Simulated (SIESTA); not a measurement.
Runs of SIESTA 5.4.2 on SiC (Moissanite 3C). Symmetry: F-43m, No. 216, cubic system. Conventional cell: a = 4.358 Å, b = 4.358 Å, c = 4.358 Å, α = 90.00°, β = 90.00°, γ = 90.00°. Si (site symmetry -43m) has 4 C at 1.89 Å as nearest neighbours. C (site symmetry -43m) is surrounded by 4 Si at 1.89 Å. 

| task | level | potentials or basis | spin | cell | force tolerance | broadening (eV) | window to (eV) | polarisation | direction | energy shift | gap on the mesh (eV) | pressure (GPa) |
| --- | --- | --- | --- | --- | --- | --- | --- | --- | --- | --- | --- | --- |
| single point | vdW-DF | PseudoDojo 0.4 standard (PBE files), DZP (energy shift 0.002 Ry) | off | as given | - | - | - | - | - | 0.002 Ry | 1.66 | 10.8 |
| band structure | SOGGA | PseudoDojo 0.5 standard (PBE files), DZP (energy shift 0.02 Ry) | off | atoms moved at random, drawn with an rms of 0.1 Å | - | - | - | - | - | 0.02 Ry | 0.80 | 2.6 |
| relaxation of the atoms | optB88-vdW | PseudoDojo 0.4 standard (PBE files), DZP (energy shift 0.01 Ry) | collinear, ferromagnetic start | atoms relaxed | 0.04 eV/Å | - | - | - | - | 0.01 Ry | (b) | 6.2 |
| optical spectrum | xPBE | SG15 1.2 NC or PseudoDojo by element (PBE files), TZP (energy shift 0.01 Ry) | off | as given | - | 0.3 eV | 40 eV | polarized | 0.0 0.0 1.0 | 0.01 Ry | 1.39 | (a) |

Alike in all rows: k mesh 10 × 10 × 10; smearing fermi-dirac 0.05 eV; grid cutoff 500 Ry.

Q: Fill in the values left out.

A: (a) 5.8; (b) 1.49.

Caveats: the potentials were made for another functional, which shifts forces and pressure; the basis of atomic orbitals isn't converged, which shifts pressures, moduli and gaps; the relaxation stopped at its first step, so nothing moved (some runs); spectra need much finer meshes, so this one isn't converged (some runs); independent-particle spectra lack excitons (some runs).

A k mesh can miss the band edges.

Runs at the PBE level aren't shown here.

Cost: 4 timed runs behind this (inputs of 2 atoms) took 18 to 72 s of wall time each, on one thread of Arm Neoverse V1. Of these: SOGGA band structure, 18 s; optB88-vdW relaxation, 56 s; vdW-DF single point, 72 s. Launch command of the longest: `siesta SiC.fdf > SiC.out 2>&1`. Each time covers all that its run computed. The hosts were shared with other jobs.
